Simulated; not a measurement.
## EuZn, one cell by several methods

```yaml
crystal:
  lattice:
    - [3.66855, 0.00000, 0.00000]
    - [0.00000, 3.66855, 0.00000]
    - [0.00000, 0.00000, 3.89085]
  atoms:
    - { symbol: Eu, position: [0.00000, 0.00000, 0.00000] }
    - { symbol: Zn, position: [0.50000, 0.50000, 0.50000] }
```

Atom numbers follow the list: Eu1, Zn2.

Structure from Materials Project entry mp-1261 (possibly hypothetical), not relaxed further. The listed cell was then made from it by scaling, straining or moving an atom.

Semilocal functionals without a Hubbard term describe localised f shells poorly; where the shell is localised, the real material differs.

Other magnetic orders may lie lower; this is the state that the run reached.

Spin–orbit coupling is left out, though it moves levels of the heavy atoms by tenths of an eV or more.

Methods: DFT, PBE, PAW with the program's default frozen-core files, scalar-relativistic; DFT, PBE, all-electron LAPW, scalar-relativistic.

For PAW: a Γ-centred 10×10×10 k mesh, Fermi–Dirac smearing of 0.03 eV, cutoff 420 eV, spin-polarised from start moments Eu1 7 μB. LAPW targets a basis error of 0.5 meV/atom. The runs share mesh, smearing and spin set-up. Plane-wave (PAW) pressures include the program's estimate of the Pulay term.

Stress and pressure are positive in compression.

The change that made this cell: z strained by +4 % at fixed volume.

PAW results:

| quantity | PAW |
| --- | --- |
| pressure (GPa) | 0.11 |
| stress xx (GPa) | 0.76 |
| stress zz (GPa) | -1.18 |
| moment of the cell (μB) | 6.996 |

(1) What does full-potential LAPW give for the same quantities?

Results:

(1) 
```csv
quantity,LAPW
pressure (GPa),0.18
stress xx (GPa),0.83
stress zz (GPa),-1.12
moment of the cell (μB),6.997
```

Of two timed runs behind this (inputs of 2 atoms), the shorter took 40 s of wall time and the longer 2.6 min, on one thread (processor not recorded). The program was a development build.
